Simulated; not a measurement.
**NaI: one input, then a changed one**

The cell is COD entry 9008681, as deposited and not checked against the literature; nothing was relaxed.

First run: DFT, r2SCAN, all-electron LAPW, scalar-relativistic.

Command: `dft run input.yaml --threads 1 --pin off --max-ram 2048MiB --backend cpu --events-out ev --progress --plain --runs-dir out` The run took 4.1 s on 1 thread of Intel(R) Xeon(R) Platinum 8488C (Sapphire Rapids), on a shared host, peak memory 0.34 GiB.

```yaml
crystal:
  lattice:
    - [0.0, 3.2364, 3.2364]
    - [3.2364, 0.0, 3.2364]
    - [3.2364, 3.2364, 0.0]
  atoms:
    - { symbol: Na, position: [0.0, 0.0, 0.0] }
    - { symbol: I, position: [0.5, 0.5, 0.5] }
kpoints:
  mp_grid: { grid: [8, 8, 8] }
  band_path:
    path:
      - [0.0, 0.0, 0.0]
      - [0.5, 0.0, 0.5]
      - [0.625, 0.25, 0.625]
      - [0.375, 0.375, 0.75]
      - [0.0, 0.0, 0.0]
      - [0.5, 0.5, 0.5]
      - [0.5, 0.25, 0.75]
      - [0.5, 0.0, 0.5]
    npoints: 5
scf:
  occupations: { method: fermi_dirac, width: 0.02 }
hamiltonian:
  xc: r2scan
  pseudopotentials: { kind: all_electron, lapw: { basis_error: 0.001 } }
output:
  forces: true
  stress: true
  eigenvalues: true
```

Result: converged; pressure -0.10 GPa; gap on the k mesh 4.43 eV; 6 SCF iterations.

Spin–orbit coupling is left out, though it moves levels of the heavy atoms by tenths of an eV or more.

A second input differs as follows:

```diff
@@ -22,4 +22,5 @@
 scf:
   occupations: { method: fermi_dirac, width: 0.02 }
+  max_iter: 2
 hamiltonian:
   xc: r2scan
```

Problem. What is wrong with it, and what does the program do?

Solution. The fault is too few SCF iterations. The run did not converge (2 SCF iterations). The log ends:
```
Space group: Fm-3m (ITA 225), of the structure as read, at distance tolerance 4.1e-5 Å
k-points: 29 of 512
Non-local potential: Na, projectors of the file, none
Non-local potential: I, projectors of the file, none
Initial density: superposition of atomic densities (chi_scale 0.1, normalization cell, long waves kept (reshape's long-wave potential 0.00 eV rms))
Initial wavefunctions: plane waves of lowest kinetic energy (no species holds an atomic orbital)
Functional: x = r2scan, c = r2scan; τ floored in thin density (d = 2e-4 eV/Å³)
iter 1 solved again at ethr=6.47e-4 eV; its pass at ethr=1.00e-1 eV (dr2=2.20e-1 eV) is discarded
SCF iter   1: F=—  HF=-198093.337035 eV  |F-HF|=—  |Δ(HF+E_count)|=         —  Δρ=1.12e-2  dr2=2.20e-1  dr2_τ=1.44e-2  ethr=6.47e-4  ⟨swp⟩=2.6  Hψ=3896  notcnv=0
preconditioner: auto → none  [insulator: Δε(μ)=4.624 eV  Ē_g=11.574 eV  σ=0.020 eV  W_gap=1.00  n_scr=14 (ndim 8)  ℏωp=12.8 eV  f_vac=0.066  D(μ)=0.00/eV (n_scr^D=0)  ε∞_Penn≈2.2]
SCF iter   2: F=—  HF=-198093.292869 eV  |F-HF|=—  |Δ(HF+E_count)|=   4.42e-2  Δρ=3.92e-3  dr2=2.57e-2  dr2_τ=1.34e-3  ethr=6.47e-4  ⟨swp⟩=2.0  Hψ=1857  notcnv=0
Error: did not converge after 2 iterations: dr2 = 2.57e-2 (threshold 1.00e-7), under the density mixer `msr1`, which `scf.mixing.algorithm: auto` chose by the deck's other keys (type `scf.mixing.algorithm: msr1` to keep it); raise `scf.max_iter`, which need not help a stalled SCF, or adjust the mixing (`scf.mixing`) or, under a smearing, its width (`scf.occupations.width`, in either direction: another width is another result); this SCF holds its density and magnetisation to the symmetry operations that it keeps, and cannot end on a state that breaks one of them: if the state sought breaks one, re-run with `crystal.symmetry.detect: false`, without `crystal.symmetry.time_reversal: true`, on a non-collinear deck whose state breaks time reversal, with `crystal.symmetry.time_reversal: false` beside it (there exact exchange or a DFT+U term alone can polarise the run; a magnetic state wants starting moments), where the deck allows it (that run may end on another state, and need not converge either) — the other mixer that `auto` picks from is left to try (`scf.mixing.algorithm: broyden`); it can need more iterations, either can converge an SCF that the other leaves open, and the two can end on different states; the input reference at `scf.mixing.algorithm` says more, and from which start to try it
```
